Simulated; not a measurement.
**Mg2SnO4: field gradients at two levels of theory**

Cell: a computed structure from the Materials Project (it need not be an observed phase).

```
Mg Sn O
1.0
     0.00000    4.33994    4.33994
     4.33994    0.00000    4.33994
     4.33994    4.33994    0.00000
Mg Sn O
4 2 8
Direct
  0.12500 0.12500 0.62500
  0.12500 0.12500 0.12500
  0.62500 0.12500 0.12500
  0.12500 0.62500 0.12500
  0.75000 0.75000 0.75000
  0.50000 0.50000 0.50000
  0.88274 0.35179 0.88274
  0.35179 0.88274 0.88274
  0.88274 0.88274 0.88274
  0.36726 0.36726 0.89821
  0.88274 0.88274 0.35179
  0.36726 0.89821 0.36726
  0.89821 0.36726 0.36726
  0.36726 0.36726 0.36726
```

Atoms are numbered from 1 in the order listed; like atoms form one site, named after its first atom.

First run. All values are calculated (DFT, PBE, plane waves and PAW, scalar-relativistic, 420 eV cutoff, Γ-centred 5×5×5 k-points, Fermi–Dirac smearing 0.02 eV), not measured.

```json
{"site": "Mg", "atom": "1", "V_zz (10²¹ V/m²)": "0.13", "η": "0.00"}
{"site": "O", "atom": "7", "V_zz (10²¹ V/m²)": "10.10", "η": "0.00"}
```

Second run. The same atoms and settings, except that spin–orbit coupling is included (fully relativistic PAW files).

**Question.** What does the second run give?

**Answer.** 

```csv
site,atom,V_zz,η,change of V_zz
Mg,1,0.13,0.00,0.00
O,7,10.12,0.00,+0.02
```

No V_zz moves by more than 0.03. Sites without a gradient aren't listed.

Run times: of two timed runs behind this (inputs of 14 atoms), the shorter took 5.9 s of wall time and the longer 48 s, on one thread of Intel Xeon 6975P-C (Granite Rapids). Launch command: `dft run input.yaml --threads 1 --pin off --max-ram 2560MiB --backend cpu --events-out ev --progress --plain --runs-dir out`. The hosts were shared with other jobs. The program was a development build.
